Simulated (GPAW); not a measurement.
Set up this calculation in GPAW 26.7.0, as an ASE script.

```
Task                : single point
Functional          : PBEsol
Potentials or basis : PAW data sets generated in the run's folder for this functional
Cutoff              : 600 eV
Basis               : pw
k mesh              : 10 × 10 × 8
Occupations         : fermi-dirac, width 0.05 eV
Spin                : collinear spin, ferromagnetic start
Starting moments    : [0.0, 1.0] μB
Maxiter             : 150
```

Crystal: NiPt.

```
Pt Ni
1.0
     2.70994    0.00000    0.00000
     0.00000    2.70994    0.00000
     0.00000    0.00000    3.57832
Pt Ni
1 1
Direct
  0.00000 0.00000 0.00000
  0.50000 0.50000 0.50000
```

The cell comes from a database or a generator and needn't be the stable form of this composition.

These files were run (other wordings do the same):

run.py

```python
from ase import Atoms
from ase.dft.bandgap import bandgap
from ase.io import write
from ase.units import GPa
from gpaw import GPAW, PW, setup_paths

setup_paths.insert(0, '.')

atoms = Atoms(['Pt', 'Ni'],
              cell=[[2.7099397941, 0.0, 0.0],
                    [0.0, 2.7099397941, 0.0],
                    [0.0, 0.0, 3.57832]],
              scaled_positions=[[0.0, 0.0, 0.0],
                                [0.5, 0.5, 0.5]],
              pbc=True)
atoms.set_initial_magnetic_moments([0.0, 1.0])

calc = GPAW(mode=PW(600),
            xc='PBEsol',
            kpts={'size': (10, 10, 8), 'gamma': True},
            occupations={'name': 'fermi-dirac', 'width': 0.05},
            nbands=29,
            convergence={'density': 1e-05, 'energy': 1e-05},
            maxiter=150,
            txt='gpaw.txt')
atoms.calc = calc
energy = atoms.get_potential_energy()
forces = atoms.get_forces()
stress = atoms.get_stress()
calc.write('gs.gpw')
write('result.traj', atoms)
print(f'Energy: {energy:.6f} eV')
print('Forces (eV/A):')
print(forces.round(4))
print('Stress (GPa):', (stress / GPa).round(3))
print('Moments:', calc.get_magnetic_moments().round(3))
print('Fermi level:', round(calc.get_fermi_level(), 4), 'eV')
print(f'Gap: {bandgap(calc)[0]:.4f} eV, direct: {bandgap(calc, direct=True)[0]:.4f} eV')
```

Potentials or basis: PAW data sets generated in the run's folder for this functional, pw.

Launch:

```console
$ gpaw-setup -f PBEsol Ni Pt
$ OMP_NUM_THREADS=1 python run.py
```

Results of the run:

```yaml
Pressure: -4.2 GPa
Band_gap_on_the_k_mesh: none (metal or under the smearing width)
Net_moment: 1.10 μB per cell
Site_moments: Pt +0.37; Ni +0.77 μB
```

Caveat: the stock nickel data set gives pressures a few GPa off other programs.

Run time: 2.2 min on 1 thread of Arm Neoverse V1 (shared host), peak memory 0.24 GiB.
